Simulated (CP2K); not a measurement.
Crystal: GaAs.

```
CELL_PARAMETERS angstrom
3.99777 0.00000 0.00000
1.99888 3.46217 0.00000
1.99888 1.15406 3.26417
ATOMIC_POSITIONS crystal
As 0.75000 0.75000 0.75000
Ga 0.00000 0.00000 0.00000
```

Program: CP2K 2026.2. Alike in all runs: task band structure; no spin polarisation; cell as given; k mesh 8 × 8 × 8.

Task: Order these runs on this cell by their band gap on the k mesh, lowest first.
A. level LDA; potentials or basis GTH_POTENTIALS As GTH-PADE-q5, Ga GTH-PADE-q13; TZVP-MOLOPT-PBE-GTH basis; smearing fermi-dirac 0.05 eV; EPS_DEFAULT 1.0E-10; points a segment of the path (NPOINTS) 10; bands added on the path 4; CUTOFF of the grids 450 Ry
B. level r2SCAN; potentials or basis POTENTIAL_UZH As GTH-SCAN-q5, Ga GTH-SCAN-q13; TZVP-MOLOPT-SCAN-GTH basis; smearing fermi-dirac 0.05 eV; EPS_DEFAULT 1.0E-10; points a segment of the path (NPOINTS) 10; bands added on the path 2; CUTOFF of the grids 675 Ry
C. level PBE; potentials or basis POTENTIAL_UZH As GTH-PBE-q5, Ga GTH-PBE-q13; TZVP-MOLOPT-PBE-GTH basis; smearing fermi-dirac 0.0259 eV; EPS_DEFAULT 1.0E-9; points a segment of the path (NPOINTS) 8; bands added on the path 2; CUTOFF of the grids 450 Ry

Result: A (0.29 eV), C (0.48 eV), B (0.83 eV).

Caveats: the basis of atomic orbitals isn't converged, which shifts pressures, moduli and gaps; the run breaks the cell's symmetry a little (some runs).

Wall times with 2 atoms in the input: PBE band structure, 27 s; LDA band structure, 32 s; r2SCAN band structure, 79 s. They ran on 2 threads of Arm Neoverse V1. Launch command: `OMP_NUM_THREADS=2 cp2k.psmp -i gaas_bands.inp -o gaas_bands.out`. This isn't a like-for-like benchmark. The hosts were shared with other jobs.
